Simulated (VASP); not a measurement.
# CsI (Fm-3m) in VASP: further runs

Aim: see how the results for CsI move with the level of theory and the settings. Levels: r2SCAN, PBE. Tasks: single point.

All numbers are computed with VASP 6.6.1; they aren't measurements. Logs are shortened: lines on timing, memory, paths and dates and some standing lists are left out, and cuts for length are marked.

## 1. The crystal as given

It takes space group Fm-3m (No. 225, cubic). Conventional cell: a = 7.810 Å, b = 7.810 Å, c = 7.810 Å, α = 90.00°, β = 90.00°, γ = 90.00°. Around Cs (site symmetry m-3m) lie 6 I at 3.91 Å. I (site symmetry m-3m) has 6 Cs at 3.91 Å as nearest neighbours.

The cell comes from a database or a generator and needn't be the stable form of this composition.

## 2. Single point, r2SCAN (volume scaled by 0.96)

The input, POSCAR:

```
CsI
1.0
    0.0000000000      3.8523034140      3.8523034140
    3.8523034140      0.0000000000      3.8523034140
    3.8523034140      3.8523034140      0.0000000000
Cs I
1 1
Direct
    0.0000000000      0.0000000000      0.0000000000
    0.5000000000      0.5000000000      0.5000000000
```

The input, INCAR.step1:

```
SYSTEM = CsI
PREC     = Accurate       ! precision mode
ENCUT    = 520            ! plane-wave cutoff, eV
ISMEAR   = 0              ! smearing method
SIGMA    = 0.025          ! smearing width, eV
LREAL    = .False.        ! projectors in reciprocal space
LASPH    = .True.         ! aspherical terms in the spheres
NELM     = 80             ! most SCF steps
NBANDS   = 15             ! bands
GGA      = PE             ! functional
ALGO     = Normal         ! electronic algorithm
EDIFF    = 1E-4           ! SCF threshold, eV
LWAVE    = .True.         ! write WAVECAR
LCHARG   = .False.        ! write CHGCAR
```

The input, INCAR.step2:

```
SYSTEM = CsI
PREC     = Accurate       ! precision mode
ENCUT    = 520            ! plane-wave cutoff, eV
EDIFF    = 1E-6           ! SCF threshold, eV
ISMEAR   = 0              ! smearing method
SIGMA    = 0.025          ! smearing width, eV
LREAL    = .False.        ! projectors in reciprocal space
LASPH    = .True.         ! aspherical terms in the spheres
NELM     = 80             ! most SCF steps
ALGO     = Normal         ! electronic algorithm
ISIF     = 2              ! what is computed and relaxed
LWAVE    = .False.        ! write WAVECAR
LCHARG   = .False.        ! write CHGCAR
METAGGA  = R2SCAN         ! meta-GGA
LMIXTAU  = .True.       
NBANDS   = 15             ! bands
ISTART   = 1
```

The input, KPOINTS:

```
regular mesh
0
Gamma
  6 6 6
  0 0 0
```

Potentials or basis: VASP PAW PBE potentials, release 64 (Cs_sv, I).

On the command line:

```
$ cat potpaw_PBE.64/Cs_sv/POTCAR potpaw_PBE.64/I/POTCAR > POTCAR
$ cp INCAR.step1 INCAR
$ mpirun -np 1 vasp_std > vasp.out
$ cp INCAR.step2 INCAR
$ mpirun -np 1 vasp_std > vasp.out
```

OUTCAR:

```text
SYSTEM = CsI
   PREC = Accurate
   ENCUT = 520
   EDIFF = 1E-6
   ISMEAR = 0
   LREAL = .False.
   LASPH = .True.
   NELM = 80
   ISIF = 2
   METAGGA = R2SCAN
   ISTART = 1

 ion  position               nearest neighbor table
   1  0.000  0.000  0.000-
   2  0.500  0.500  0.500-

  LATTYP: Found a face centered cubic cell.
 ALAT       =     7.7046068280

  Lattice vectors:

 A1 = (   0.0000000000,   3.8523034140,   3.8523034140)
 A2 = (   3.8523034140,   0.0000000000,   3.8523034140)
 A3 = (   3.8523034140,   3.8523034140,   0.0000000000)

Analysis of symmetry for initial positions (statically):
=====================================================================
 Subroutine PRICEL returns:
 Original cell was already a primitive cell.

 Routine SETGRP: Setting up the symmetry group for a
 face centered cubic supercell.

 Subroutine GETGRP returns: Found 48 space group operations
 (whereof 48 operations were pure point group operations)
 out of a pool of 48 trial point group operations.

The static configuration has the point symmetry O_h .

Analysis of symmetry for dynamics (positions and initial velocities):
=====================================================================
 Subroutine PRICEL returns:
 Original cell was already a primitive cell.

 Routine SETGRP: Setting up the symmetry group for a
 face centered cubic supercell.

 Subroutine GETGRP returns: Found 48 space group operations
 (whereof 48 operations were pure point group operations)
 out of a pool of 48 trial point group operations.

The dynamic configuration has the point symmetry O_h .

 Subroutine INISYM returns: Found 48 space group operations
 (whereof 48 operations are pure point group operations),
 and found     1 'primitive' translations

----------------------------------------------------------------------------------------

                                     Primitive cell

  volume of cell :     114.3382

  direct lattice vectors                    reciprocal lattice vectors
     0.000000000  3.852303414  3.852303414    -0.129792476  0.129792476  0.129792476
     3.852303414  0.000000000  3.852303414     0.129792476 -0.129792476  0.129792476
     3.852303414  3.852303414  0.000000000     0.129792476  0.129792476 -0.129792476

  length of vectors
     5.447979734  5.447979734  5.447979734     0.224807164  0.224807164  0.224807164

  position of ions in fractional coordinates (direct lattice)
     0.000000000  0.000000000  0.000000000
     0.500000000  0.500000000  0.500000000

  ion indices of the primitive-cell ions
   primitive index   ion index
                 1           1
                 2           2

----------------------------------------------------------------------------------------

 KPOINTS: regular mesh

Automatic generation of k-mesh.
 Grid dimensions read from file:
 generate k-points for:    6    6    6

 Generating k-lattice:

  Cartesian coordinates                     Fractional coordinates (reciprocal lattice)
    -0.021632079  0.021632079  0.021632079     0.166666667  0.000000000  0.000000000
     0.021632079 -0.021632079  0.021632079     0.000000000  0.166666667  0.000000000
     0.021632079  0.021632079 -0.021632079     0.000000000  0.000000000  0.166666667

  Length of vectors
     0.037467861  0.037467861  0.037467861

  Shift w.r.t. Gamma in fractional coordinates (k-lattice)
     0.000000000  0.000000000  0.000000000

 Subroutine IBZKPT returns following result:
 ===========================================

 Found     16 irreducible k-points:

 Following reciprocal coordinates:
            Coordinates               Weight
  0.000000  0.000000  0.000000      1.000000
  0.166667  0.000000  0.000000      8.000000
  0.333333  0.000000  0.000000      8.000000
  0.500000  0.000000  0.000000      4.000000
  0.166667  0.166667  0.000000      6.000000
  0.333333  0.166667  0.000000     24.000000
[... 8 lines left out ...]
 -0.333333  0.333333  0.166667     24.000000
 -0.333333  0.500000  0.166667     12.000000
   k-points           NKPTS =     16   k-points in BZ     NKDIM =     16   number of bands    NBANDS=     15
   number of dos      NEDOS =    301   number of ions     NIONS =      2
   total plane-waves  NPLWV =  74088
   dimension x,y,z NGX =    42 NGY =   42 NGZ =   42
   dimension x,y,z NGXF=    84 NGYF=   84 NGZF=   84
   ions per type =               1   1
   NGX,Y,Z   is equivalent  to a cutoff of  12.82, 12.82, 12.82 a.u.
   NGXF,Y,Z  is equivalent  to a cutoff of  25.63, 25.63, 25.63 a.u.
 SYSTEM =  CsI
   PREC   = accura    normal or accurate (medium, high low for compatibility)
   ISTART =      1    job   : 0-new  1-cont  2-samecut
   ICHARG =      0    charge: 1-file 2-atom 10-const
   ISPIN  =      1    spin polarized calculation?
   LNONCOLLINEAR =      F non collinear calculations
   LSORBIT =      F    spin-orbit coupling
   LASPH  =      T    aspherical Exc in radial PAW
   ENCUT  =  520.0 eV  38.22 Ry    6.18 a.u.  10.13 10.13 10.13*2*pi/ulx,y,z
   NELM   =     80;   NELMIN=  2; NELMDL=  0     # of ELM steps
   EDIFF  = 0.1E-05   stopping-criterion for ELM
   LREAL  =      F    real-space projection
   EDIFFG = 0.1E-04   stopping-criterion for IOM
   NSW    =      0    number of steps for IOM
   IBRION =     -1    ionic relax: 0-MD 1-quasi-New 2-CG
   NFREE  =      0    steps in history (QN), initial steepest desc. (CG)
   ISIF   =      2    stress and relaxation
   ISYM   =      2    0-nonsym 1-usesym 2-fastsym
   POTIM  = 0.5000    time-step for ionic-motion
   TEBEG  =    0.0;   TEEND  =   0.0 temperature during run
   PSTRESS=    0.0 pullay stress
   NELECT =      16.0000    total number of electrons
   NUPDOWN=      -1.0000    fix difference up-down
   EMIN   =  10.00;   EMAX   =-10.00  energy-range for DOS
   EFERMI =   0.00;   METHOD = LEGACY
   ISMEAR =     0;   SIGMA  =   0.03  broadening in eV -4-tet -1-fermi 0-gaus
   EFERMI_NEDOS =   21; number of points for ismear=-14 and -15
   IALGO  =     38    algorithm
   IMIX   =      4    mixing-type and parameters
     AMIX     =   0.40;   BMIX     =  1.00
     AMIX_MAG =   1.60;   BMIX_MAG =  1.00
  volume/ion in A,a.u.               =      57.17       385.80
  Fermi-wavevector in a.u.,A,eV,Ry     =   0.849932  1.606139  9.828644  0.722385
  Thomas-Fermi vector in A             =   1.965830
   LORBIT       =      0    0 simple, 1 ext, 2 COOP (PROOUT), +10 PAW based schemes
   METAGGA = R2SCAN    functional components
   LHFCALC =     F    Hartree Fock is set to
   AEXX    =    0.0000 exact exchange contribution
   IVDW    =     0    specifies the selected vdW correction
   LEPSILON=     F    determine dielectric tensor
   LRPA    =     F    only Hartree local field effects (RPA)
 non-spin polarized calculation
 Gauss-broadening in eV      SIGMA  =   0.03
  energy-cutoff  :      520.00
  volume of cell :      114.34
 maximum number of plane-waves:      3119
 NGX is ok and might be reduce to    42
   NGX = 21   NGY = 21   NGZ = 21

 number of electron      15.9999999 magnetization

 Free energy of the ion-electron system (eV)
  ---------------------------------------------------
  ext. energy  EPLUGINS =         0.00000000
  ---------------------------------------------------
  free energy    TOTEN  =       -53.11271033 eV

  energy without entropy =      -53.11271033  energy(sigma->0) =      -53.11271033

 E-fermi :  -0.7641     XC(G=0):  -7.2344

 val. band max:       -0.8981336880   @ k =   0.0000   0.0000   0.0000
 cond. band min:       3.6326644858   @ k =   0.0000   0.0000   0.0000
 fundamental gap:      4.5307981738
 Fermi energy:        -0.7640736385

 k-point     1 :       0.0000    0.0000    0.0000
  band No.  band energies     occupation
      1     -21.3094      2.00000
      2     -11.4204      2.00000
      3      -7.7391      2.00000
      4      -7.7391      2.00000
      5      -7.7391      2.00000
      6      -0.8981      2.00000
      7      -0.8981      2.00000
      8      -0.8981      2.00000
      9       3.6327      0.00000
     10       5.2562      0.00000
     11       5.2562      0.00000
     12       5.2562      0.00000
     13       5.9846      0.00000
     14       5.9846      0.00000
     15       8.2626      0.00000

 k-point     2 :       0.1667    0.0000    0.0000
  band No.  band energies     occupation
      1     -21.3068      2.00000
      2     -11.4338      2.00000
      3      -7.7395      2.00000
      4      -7.7394      2.00000
      5      -7.7226      2.00000
      6      -1.1421      2.00000
      7      -0.9950      2.00000
      8      -0.9950      2.00000
      9       4.1735      0.00000
     10       5.1987      0.00000
     11       5.5349      0.00000
     12       5.5349      0.00000
     13       6.3881      0.00000
     14       6.3881      0.00000
     15       9.0743      0.00000

 k-point     3 :       0.3333    0.0000    0.0000
  band No.  band energies     occupation
      1     -21.3018      2.00000
      2     -11.4603      2.00000
      3      -7.7401      2.00000
      4      -7.7401      2.00000
      5      -7.6899      2.00000
      6      -1.5446      2.00000
      7      -1.1741      2.00000
      8      -1.1740      2.00000
      9       5.0704      0.00000
     10       5.5976      0.00000
     11       6.3166      0.00000
     12       6.3166      0.00000
     13       7.4109      0.00000
     14       7.4110      0.00000
     15       9.2095      0.00000

 k-point     4 :       0.5000    0.0000    0.0000
  band No.  band energies     occupation
      1     -21.2993      2.00000
      2     -11.4735      2.00000
      3      -7.7404      2.00000
      4      -7.7404      2.00000
      5      -7.6735      2.00000
      6      -1.7178      2.00000
      7      -1.2574      2.00000
      8      -1.2574      2.00000
      9       5.4358      0.00000
     10       6.0039      0.00000
     11       7.1405      0.00000
     12       7.1405      0.00000
     13       7.9896      0.00000
     14       7.9897      0.00000
     15       8.8349      0.00000
[... 163 lines left out ...]
 k-point    14 :       0.5000    0.3333    0.1667
  band No.  band energies     occupation
      1     -21.2987      2.00000
      2     -11.4327      2.00000
      3      -7.8217      2.00000
      4      -7.7910      2.00000
      5      -7.7243      2.00000
      6      -1.4527      2.00000
      7      -1.1940      2.00000
      8      -1.0501      2.00000
      9       4.7346      0.00000
     10       5.5703      0.00000
     11       6.7384      0.00000
     12       7.1283      0.00000
     13       7.4545      0.00000
     14       7.8926      0.00000
     15       8.6031      0.00000

 k-point    15 :      -0.3333    0.3333    0.1667
  band No.  band energies     occupation
      1     -21.2971      2.00000
      2     -11.4283      2.00000
      3      -7.8399      2.00000
      4      -7.8301      2.00000
      5      -7.7104      2.00000
      6      -1.4292      2.00000
      7      -1.1707      2.00000
      8      -1.1566      2.00000
      9       5.2942      0.00000
     10       5.4121      0.00000
     11       6.8713      0.00000
     12       6.9203      0.00000
     13       7.7303      0.00000
     14       8.6274      0.00000
     15       8.7272      0.00000

 k-point    16 :      -0.3333    0.5000    0.1667
  band No.  band energies     occupation
      1     -21.2964      2.00000
      2     -11.4063      2.00000
      3      -7.9001      2.00000
      4      -7.8434      2.00000
      5      -7.7371      2.00000
      6      -1.2621      2.00000
      7      -1.1664      2.00000
      8      -1.0675      2.00000
      9       4.5343      0.00000
     10       6.1035      0.00000
     11       6.3724      0.00000
     12       7.0011      0.00000
     13       7.7246      0.00000
     14       8.1957      0.00000
     15       9.0118      0.00000

------------------------ aborting loop because EDIFF is reached ----------------------------------------

  FORCE on cell =-STRESS in cart. coord.  units (eV):
  Direction    XX          YY          ZZ          XY          YZ          ZX
  --------------------------------------------------------------------------------------
  -------------------------------------------------------------------------------------
  Total        0.2570456      0.2570456      0.2570456      0.0000000      0.0000000     -0.0000000
  in kB        3.6018811      3.6018811      3.6018811      0.0000000      0.0000000     -0.0000000
  external PRESSURE =       3.6018811 kB  Pullay stress =       0.0000000 kB

 VOLUME and BASIS-vectors are now :
 -----------------------------------------------------------------------------
  energy-cutoff  :      520.00
  volume of cell :      114.34
      direct lattice vectors                 reciprocal lattice vectors
     0.000000000  3.852303414  3.852303414    -0.129792476  0.129792476  0.129792476
     3.852303414  0.000000000  3.852303414     0.129792476 -0.129792476  0.129792476
     3.852303414  3.852303414  0.000000000     0.129792476  0.129792476 -0.129792476

 POSITION                                       TOTAL-FORCE (eV/Angst)
 -----------------------------------------------------------------------------------
      0.00000      0.00000      0.00000         0.000000      0.000000     -0.000000
      3.85230      3.85230      3.85230        -0.000000     -0.000000      0.000000
 -----------------------------------------------------------------------------------
    total drift:                               -0.000000     -0.000000     -0.000000

  FREE ENERGIE OF THE ION-ELECTRON SYSTEM (eV)
  ---------------------------------------------------
  free  energy   TOTEN  =       -53.1127103342 eV

  energy  without entropy=      -53.1127103342  energy(sigma->0) =      -53.11271033
```

It took 97 s on 1 thread of Intel Xeon Platinum 8375C at 2.90GHz (Ice Lake), shared host; peak memory 0.28 GiB.

What came out:

* Free energy: -53.1127 eV
* Pressure: 0.4 GPa
* Band gap on the k mesh: 4.53 eV, direct

Levels at points of the mesh, in eV from the valence-band top:
```tsv
k point	band 5	band 6	band 7	band 8	band 9	band 10	band 11	band 12
(0.00, 0.00, 0.00)	-6.84	0.00	0.00	0.00	4.53	6.15	6.15	6.15
(0.50, 0.00, 0.00)	-6.78	-0.82	-0.36	-0.36	6.33	6.90	8.04	8.04
(0.50, 0.50, 0.00)	-6.92	-0.30	-0.10	-0.10	4.81	6.72	7.73	8.25
```

Caveat: the PAW data sets were made with another functional, which shifts forces and pressure a little; spin-orbit coupling is left out, which moves the levels of the heavy elements. A k mesh can miss the band edges.

(Part 1 of 3 ends here.)
